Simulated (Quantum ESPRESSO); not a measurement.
Crystal: LiTiTe2.

```
Te Ti Li
1.0
     4.00215    0.00000    0.00000
    -2.00107    3.46596    0.00000
     0.00000    0.00000    6.87855
Te Ti Li
2 1 1
Direct
  0.66667 0.33333 0.76136
  0.33333 0.66667 0.23864
  0.00000 0.00000 0.00000
  0.00000 0.00000 0.50000
```

The cell comes from a database or a generator and needn't be the stable form of this composition.

```yaml
Program: Quantum ESPRESSO 7.5
Task: single point
Functional: PBE
Potentials_or_basis: SSSP 1.3 efficiency PBE
Cutoff: 748 eV
Density_cutoff: 5987 eV
k_mesh: 8 × 8 × 4
Occupations: fermi-dirac, width 0.05 eV
Spin: no spin polarisation
```

On this cell: pressure -0.9 GPa; largest force 0.032 eV/Å; band gap on the k mesh none (metal or under the smearing width).

The same run follows on a disturbed copy (atoms moved at random, drawn with an rms of 0.05 Å):

```xyz
4
Lattice="4.0021 0.0000 0.0000 -2.0011 3.4660 0.0000 0.0000 0.0000 6.8785" Properties=species:S:1:pos:R:3 pbc="T T T"
Te    2.0070    1.1836    5.1280
Te    0.0129    2.3014    1.6226
Ti   -0.0146    0.0011   -0.0469
Li   -0.0280    0.0012    3.4110
```

**Question.** What does the disturbed cell give?

**Answer.** The energy (extrapolated to zero smearing) moves by +4.9 meV/atom; pressure -1.7 GPa; largest force 0.435 eV/Å; band gap on the k mesh none (metal or under the smearing width).

Forces in eV/Å, atoms in the order of the input:
```
Te  -0.050 -0.106  0.419
Te  -0.085  0.061 -0.249
Ti   0.089  0.030 -0.124
Li   0.046  0.015 -0.046
```

Stress tensor (GPa, compression positive):
```
-1.96  0.03 -0.08
 0.03 -1.68  0.25
-0.08  0.25 -1.35
```

Time and hardware: of two timed runs behind this (PBE single point; inputs of 4 atoms), the shorter took 62 s of wall time and the longer 3.2 min, on one thread of Arm Neoverse V2. Launch command: `OMP_NUM_THREADS=1 pw.x -in pw.in > pw.out`. The hosts were shared, so the times are rough.
